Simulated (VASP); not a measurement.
# InAs: energy along a vibration (SMASS = -2)

InAs, R3m (no. 160), 2 atoms in the cell. LDA, energy along a line of displacements; PAW potentials In, As (LDA set).

Space group without the displacement: Fm-3m (no. 225); Mode: optical mode at Gamma along [111]; Step along the mode (Å): 0.01.

## Input

INCAR:
```
  GGA = CA
  PREC = Accurate
  ENCUT = 320
  EDIFF = 1E-8
  ALGO = Normal
  LREAL = F
  LASPH = T
  ISMEAR = 0
  SIGMA = 0.03
  ISYM = 0
  LWAVE = F
  LCHARG = F
  IBRION = 0
  SMASS = -2
  POTIM = 1
  NSW = 9
  NELMIN = 4
  IWAVPR = 11
  KPAR = 2
```

KPOINTS:
```
Automatic mesh
0
Gamma
  7 7 7
  0 0 0
```

POSCAR:
```
InAs
1.0
    0.0000000000      2.8773040000      2.8773040000
    2.8773040000      0.0000000000      2.8773040000
    2.8773040000      2.8773040000      0.0000000000
In As
1 1
Direct
    0.4984153525      0.4984153525      0.4984153525
    0.0024284861      0.0024284861      0.0024284861

    0.0022797563   0.0022797563   0.0022797563
   -0.0034937464  -0.0034937464  -0.0034937464
```

Commands:
```
cat potpaw_LDA.64/In/POTCAR potpaw_LDA.64/As/POTCAR > POTCAR
mpirun -np 2 vasp_std > vasp.out
```

## Result

- Harmonic frequency (THz, negative if unstable): 3.25
- Force constant (eV/Å²): 1.95
- Cubic term (eV/Å³): 0.0
- Quartic term (eV/Å⁴): 0

Energy along the mode:

| Displacement (Å) | Energy (meV) |
|---|---|
| -0.040 | 1.564 |
| -0.030 | 0.880 |
| -0.020 | 0.391 |
| -0.010 | 0.098 |
| 0.000 | 0.000 |
| 0.010 | 0.098 |
| 0.020 | 0.391 |
| 0.030 | 0.880 |
| 0.040 | 1.564 |

OSZICAR:
```
N       E                     dE             d eps       ncg     rms          rms(c)
DAV:   1     0.811936819715E+01    0.81194E+01   -0.23647E+03  2752   0.536E+02
DAV:   2    -0.853942318503E+01   -0.16659E+02   -0.16190E+02  4288   0.714E+01
DAV:   3    -0.892176699463E+01   -0.38234E+00   -0.38057E+00  3224   0.129E+01
DAV:   4    -0.892285555191E+01   -0.10886E-02   -0.10885E-02  4216   0.778E-01
DAV:   5    -0.892285613214E+01   -0.58023E-06   -0.58052E-06  3232   0.146E-02    0.397E+00
DAV:   6    -0.877420048213E+01    0.14866E+00   -0.32588E-01  3440   0.221E+00    0.220E+00
DAV:   7    -0.874410450840E+01    0.30096E-01   -0.87500E-02  3776   0.128E+00    0.558E-01
DAV:   8    -0.874014566536E+01    0.39588E-02   -0.41242E-03  3008   0.389E-01    0.166E-01
DAV:   9    -0.873995491419E+01    0.19075E-03   -0.37637E-04  4344   0.115E-01    0.766E-02
DAV:  10    -0.873995512056E+01   -0.20637E-06   -0.21442E-05  3168   0.226E-02    0.169E-02
DAV:  11    -0.873995561820E+01   -0.49765E-06   -0.21120E-06  3384   0.866E-03    0.291E-03
DAV:  12    -0.873995559762E+01    0.20587E-07   -0.22154E-07  2984   0.213E-03    0.388E-04
[... left out ...]
[... last step whole ...]
       N       E                     dE             d eps       ncg     rms          rms(c)
DAV:   1    -0.873989639932E+01    0.74356E-03   -0.24229E-02  2920   0.912E-01    0.387E-02
DAV:   2    -0.873995849671E+01   -0.62097E-04   -0.69329E-04  3520   0.192E-01    0.102E-02
DAV:   3    -0.873995602837E+01    0.24683E-05   -0.47448E-06  3768   0.148E-02    0.474E-03
DAV:   4    -0.873995560758E+01    0.42079E-06   -0.17786E-06  3416   0.816E-03    0.112E-03
DAV:   5    -0.873995559361E+01    0.13973E-07   -0.19457E-07  2936   0.320E-03    0.315E-04
DAV:   6    -0.873995559396E+01   -0.35567E-09   -0.82758E-09  1960   0.719E-04
      9 T=  1818. E= -.85050073E+01 F= -.87399556E+01 E0= -.87396899E+01  EK= 0.23495E+00 SP= 0.00E+00 SK= 0.00E+00
```

Limits: NELMIN = 4 forces that many electronic steps, so a loose EDIFF looks better here than it is.

VASP 6.6.1 took 28 s on 2 cores (Intel Xeon Platinum 8488C (Sapphire Rapids)), a shared host.
